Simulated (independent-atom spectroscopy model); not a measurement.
**Hf₃Rh₅: microprobe k-ratios**

Material: Hf₃Rh₅, density 13.705 g/cm³ (from a cell in the Crystallography Open Database). Simulated microprobe data: single-scattering Monte Carlo (8000 tracks, Dirac elastic cross sections, Joy-Luo stopping), k-ratios against notional pure-element standards, absorption on the way out, no fluorescence or Coster-Kronig feeding. H to Be give no line.

Beam 15 keV at normal incidence, take-off angle 40°.

| line | mass share (%) | k-ratio | k / mass fraction | escaping fraction | mean depth (nm) |
| --- | --- | --- | --- | --- | --- |
| Hf Lα | 51.0 | 0.474 | 0.93 | 0.97 | 80 |
| Rh Lα | 49.0 | 0.426 | 0.87 | 0.71 | 120 |

Run: 0.65 s of CPU time on 1 thread of Intel(R) Xeon(R) Processor @ 2.60GHz (shared host), peak memory 0.87 GiB. The time includes the standards where they had not yet been cached.
